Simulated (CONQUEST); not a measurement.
**Au under changes of volume**

One of the cells (16.855 Å³/atom); the others are scaled copies at fixed shape and fractional positions:

```
Au
1.0
     2.87792    0.00000    0.00000
     0.00000    2.87792    0.00000
     0.00000    0.00000    4.07000
Au
2
Cartesian
  0.0000 0.0000 0.0000
  1.4390 1.4390 2.0350
```

| Item | Value |
| --- | --- |
| Program | CONQUEST 1.3 |
| Functional | LDA |
| Potentials or basis | PseudoDojo NC LDA, DZP, grid of 32 × 32 × 40 points |
| k mesh | 9 × 9 × 7 |
| Occupations | fermi-dirac, width 0.05 eV |
| Spin | no spin polarisation |

| volume (Å³/atom) | energy over the lowest point (meV/atom) | pressure (GPa) |
| --- | --- | --- |
| 15.843 | ? | ? |
| 16.181 | 7.25 | 6.4 |
| 16.518 | 0.00 | 1.1 |
| 16.855 | 1.01 | -2.1 |
| 17.529 | 23.37 | -8.5 |
| 17.866 | 44.14 | -11.0 |

Problem. What does the run at 15.843 Å³/atom give?

Solution. Energy over the lowest point 25.97 meV/atom; pressure 11.3 GPa.

Worked out: A Birch-Murnaghan fit of order 3 (a polynomial in V^(-2/3)) to the other rows has its minimum at 16.65 Å³/atom with B0 = V·E''(V) = 178 GPa and B' = 3.2. It gives 22.92 meV/atom at 15.843 Å³/atom, against the run's 25.97, and -dE/dV = 9.6 GPa, against 11.3.

Energies are extrapolated to zero smearing.

Caveats: the basis of atomic orbitals isn't converged, which shifts pressures, moduli and gaps; the run breaks the cell's symmetry a little.

Timing: 6 timed runs behind this (LDA equation of state) took 25 to 33 s of wall time each (median 31 s), on one thread of AMD EPYC 9R45 (Zen 5). Launch command: `Conquest`. The hosts were shared with other jobs, which can slow a run.
